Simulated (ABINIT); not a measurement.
GaAs in ABINIT: the effect of target pressure

GaAs:

```
As Ga
1.0
     0.00000    2.82685    2.82685
     2.82685    0.00000    2.82685
     2.82685    2.82685    0.00000
As Ga
1 1
Direct
  0.75000 0.75000 0.75000
  0.00000 0.00000 0.00000
```

Alike in all runs:

* Program: ABINIT 10.8.3 (patched build)
* Task: relaxation of cell and atoms
* Functional: PBE
* Potentials or basis: JTH PAW PBE v2.0
* Cutoff: 463 eV
* k mesh: 8 × 8 × 8
* Occupations: fermi-dirac, width 0.05 eV
* Spin: no spin polarisation

Each run relaxes the cell or the atoms first.

```tsv
target pressure	relaxed volume (Å³/atom)	gap on the mesh (eV)
0 GPa	23.73	0.15
5 GPa	22.12	0.67
10 GPa	20.99	1.07
20 GPa	19.34	1.13
30 GPa	?	?
```

Question: What does the run with target pressure 30 GPa give?

Answer: Relaxed volume 18.18 Å³/atom; gap on the mesh 0.97 eV.

Worked out: In Murnaghan's law V^(-B') rises as a straight line in P. The other rows fit best with B' = 4.2, V0 = 23.73 Å³/atom and B0 = 62 GPa, which gives 18.21 Å³/atom at 30 GPa, against the run's 18.18. A parabola through the other rows of the gap on the mesh, of slope -0.115 eV per GPa there, extrapolates to 0.39 eV, against the run's 0.97.

Caveats: the volume moved by over 15 % (some runs).

A k mesh can miss the band edges.

Run times: 5 timed runs behind this (PBE cell relaxation; inputs of 2 atoms) needed 64 s to 1.9 min of wall time each (median 84 s), on one thread of Arm Neoverse V1. Launch command: `abinit run.abi > log 2>&1`. The hosts were shared with other jobs.
